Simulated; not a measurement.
Wanted: the native input for a run.

```yaml
Task: single point
Functional: PBEsol
Potentials_or_basis: all-electron LAPW, scalar-relativistic
Cutoff: 306 eV (chosen from the basis error)
Basis_error_allowed: 0.001 eV/atom
k_mesh: 14 × 14 × 14
Occupations: fermi-dirac, width 0.05 eV
Spin: collinear spin, ferromagnetic start
Starting_moments: "[3.0, 3.0, 0.0] μB"
```

The system is Fe2Si.

```
Fe Si
1.0
    -1.34748    1.34748    4.45257
     1.34748   -1.34748    4.45257
     1.34748    1.34748   -4.45257
Fe Si
2 1
Direct
  0.66037 0.66037 0.00000
  0.33963 0.33963 0.00000
  0.00000 0.00000 0.00000
```

The cell comes from a database or a generator and needn't be the stable form of this composition.

The input as run:

input.yaml

```yaml
crystal:
  lattice:
    - [-1.347484, 1.347484, 4.452568]
    - [1.347484, -1.347484, 4.452568]
    - [1.347484, 1.347484, -4.452568]
  atoms:
    - { symbol: Fe, position: [0.660368, 0.660368, 0.0], spin: 3.0 }
    - { symbol: Fe, position: [0.339632, 0.339632, 0.0], spin: 3.0 }
    - { symbol: Si, position: [0.0, 0.0, 0.0] }
kpoints:
  mp_grid: { grid: [14, 14, 14] }
scf:
  occupations: { method: fermi_dirac, width: 0.05 }
hamiltonian:
  xc: pbesol
  pseudopotentials: { kind: all_electron, lapw: { basis_error: 0.001 } }
magnetization:
  spin_polarized: true
output:
  forces: true
  stress: true
  eigenvalues: true
  populations: true
```

Potentials or basis: all-electron LAPW, scalar-relativistic.

Command:

```bash
$ dft run input.yaml --threads 4 --pin off --max-ram 12288MiB --backend cpu --events-out ev --progress --plain --runs-dir out
```

It gave:

| Item | Value |
| --- | --- |
| Pressure | -8.5 GPa |
| Largest force | 0.119 eV/Å |
| Band gap on the k mesh | none (metal or under the smearing width) |
| Net moment | 2.35 μB per cell |
| Absolute moment | 2.64 μB per cell |
| Site moments | Fe +1.24; Si -0.06 μB |

It took 28 s on 4 threads of Intel(R) Xeon(R) 6975P-C (Granite Rapids), on a shared host, peak memory 1.5 GiB.
